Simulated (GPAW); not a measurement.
A run of GPAW 26.7.0:

File run.py:

```python
from ase.dft.bandgap import bandgap
from ase.io import read, write
from ase.units import GPa
from gpaw import GPAW, PW

atoms = read('POSCAR')

calc = GPAW(mode=PW(800),
            xc='PBE',
            kpts={'size': (10, 10, 10), 'gamma': True},
            occupations={'name': 'methfessel-paxton', 'order': 0, 'width': 0.026000000000000002},
            nbands=19,
            convergence={'density': 1e-05, 'energy': 1e-05},
            maxiter=150,
            txt='gpaw.txt')
atoms.calc = calc
energy = atoms.get_potential_energy()
forces = atoms.get_forces()
stress = atoms.get_stress()
calc.write('gs.gpw')
write('result.traj', atoms)
print(f'Energy: {energy:.6f} eV')
print('Forces (eV/A):')
print(forces.round(4))
print('Stress (GPa):', (stress / GPa).round(3))
print('Fermi level:', round(calc.get_fermi_level(), 4), 'eV')
print(f'Gap: {bandgap(calc)[0]:.4f} eV, direct: {bandgap(calc, direct=True)[0]:.4f} eV')
```

File POSCAR:

```
TaC
1.0
    0.0000000000      2.2230000000      2.2230000000
    2.2230000000      0.0000000000      2.2230000000
    2.2230000000      2.2230000000      0.0000000000
Ta C
1 1
Direct
    0.0000000000      0.0000000000      0.0000000000
    0.5000000000      0.5000000000      0.5000000000
```

Potentials or basis: GPAW PAW data sets (gpaw-data 1.2.1), pw.

Run with:

```bash
$ OMP_NUM_THREADS=1 python run.py
```

Hardware: 1 thread of Arm Neoverse V1, on a shared host.

Question: How long does it take, and how much memory?

Answer: Wall time 23 s on 1 thread of Arm Neoverse V1 (shared host), peak memory 0.16 GiB. Counts: scf iterations 9, plane waves 1158, bands 19, k points 47.
